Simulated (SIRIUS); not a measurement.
## CuI under changes of volume

One of the cells (29.085 Å³/atom); the others are scaled copies at fixed shape and fractional positions:

```
I Cu
1.0
     4.33854    0.00000    0.00000
    -2.16927    3.75729    0.00000
     0.00000    0.00000    7.13696
I Cu
2 2
Direct
  0.66667 0.33333 0.88500
  0.33333 0.66667 0.38500
  0.66667 0.33333 0.50000
  0.33333 0.66667 0.00000
```

Measurements of this composition are mostly on another form, of space group No. 216.

| Item | Value |
| --- | --- |
| Program | SIRIUS 7.12.0 |
| Functional | PBEsol |
| Potentials or basis | all-electron FP-LAPW |
| Cutoff | 198 eV |
| Basis | apw+lo standard |
| k mesh | 7 × 7 × 4 |
| Occupations | fermi-dirac, width 0.05 eV |
| Spin | no spin polarisation |

| volume (Å³/atom) | energy over the lowest point (meV/atom) | gap on the mesh (eV) |
| --- | --- | --- |
| 26.804 | 0.00 | 1.16 |
| 27.374 | 4.84 | 1.10 |
| 27.945 | ? | ? |
| 29.085 | 35.29 | 0.94 |
| 29.655 | 49.79 | 0.90 |
| 30.226 | 65.89 | 0.86 |

Problem. What does the run at 27.945 Å³/atom give?

Solution. Energy over the lowest point 12.60 meV/atom; gap on the mesh 1.04 eV.

Worked out: A Birch-Murnaghan fit of order 3 (a polynomial in V^(-2/3)) to the other rows has its minimum at 26.28 Å³/atom, just outside them, with B0 = V·E''(V) = 48 GPa and B' = 5.1 at fixed shape and positions, which overstates the stiffness. It gives 12.57 meV/atom at 27.945 Å³/atom, against the run's 12.60. A parabola through the other rows of the gap, of slope -2.68 eV per unit of ln V (its deformation potential) there, gives 1.04 eV, against the run's 1.04.

Energies are extrapolated to zero smearing.

Caveats: spin-orbit coupling is left out, which moves the levels of the heavy elements.

Time and hardware: 6 timed runs behind this (PBEsol equation of state; inputs of 4 atoms) took 3.7 to 4.7 min of wall time each (median 4.3 min), on 2 threads of Arm Neoverse V1. The hosts were shared, so the times are rough.
